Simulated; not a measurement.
Start of a relaxation of CdS₂:

```
Cd S
1.0
     3.23439    1.86738    4.36731
    -3.23439    1.86738    4.36731
     0.00000   -3.73476    4.36731
Cd S
2 4
Cartesian
  0.0000 0.0000 11.7437
  0.0000 0.0000 1.3582
  0.0000 1.8674 4.3673
  -1.6172 -0.9337 4.3673
  1.6172 -0.9337 4.3673
  0.0000 0.0000 6.5510
```

Theory: DFT PBE, scalar-relativistic, plane waves, PAW. Cutoff 420 eV, Gaussian smearing, Γ-centred meshes. Cell and atoms relax first on a coarse mesh and then on a finer one. In between, the cell is made exact in the group found at 0.06 Å. In metals the finer mesh still leaves noise of several meV/atom or more. The steps can't lower the symmetry of their start. No spin polarisation.

A guess keeps its type if space group and coordination stay and the shape of the cell changes little (axis ratios within about 15 %, angles within 6°); the volume may change.

Problem. Does it keep its structure type, or change into something else?

Solution. It doesn't keep its type. The symmetry stays R-3m (No. 166). The volume per atom shrinks by 20.8 %, from 26.4 to 20.9 Å³. The shortest distance goes from 2.72 Å (Cd–Cd) to 2.51 Å (S–S). The ratio c/a of the conventional cell changes by a factor of 0.67. Counting neighbours within 15 % of an atom's shortest distance, the start has Cd 1, S 6 and the end Cd 4, S 4/6. In detail, at the end Cd is surrounded by 3 S at 2.64 Å, 1 Cd at 2.69 Å and 1 S at 3.29 Å; S on a site of symmetry 2/m has 2 S at 2.51 Å and 2 Cd at 2.64 Å; S on a site of symmetry -3m has 6 S at 2.51 Å.

Space group R-3m:H (No. 166). a = 6.844 Å, b = 6.844 Å, c = 9.272 Å, α = 90.00°, β = 90.00°, γ = 120.00°
| atom | site | symmetry | x | y | z |
| --- | --- | --- | --- | --- | --- |
| Cd | 6c | 3m | 0.3333 | 0.6667 | 0.5216 |
| S | 9e | .2/m | 0.1667 | 0.3333 | 0.3333 |
| S | 3b | -3m | 0.3333 | 0.6667 | 0.1667 |

The last run used a 6×6×6 mesh for its 6-atom cell and Gaussian smearing of 0.10 eV. A structure relaxed within its symmetry needn't be a true minimum. Another cell of CdS2 relaxed alike, in Pa-3 (a Materials Project cell), lies 0.52 eV/atom lower, so this cell isn't the stable form at this level.

In counts of neighbours, a slash parts the counts of unlike sites.

Wall time of the runs, where recorded: PBE single point (6 atoms), 4.7 s; PBE cell relaxation (3 runs, 6 to 12 atoms), 50 s to 2.1 min each. They ran on one thread of Intel Xeon at 2.7 GHz. Launch command: `dft run input.yaml --threads 1 --pin off --max-ram 2560MiB --backend cpu --events-out ev --progress --plain --runs-dir out`. Each time covers all that its run computed. The hosts were shared, and the program was a development build.
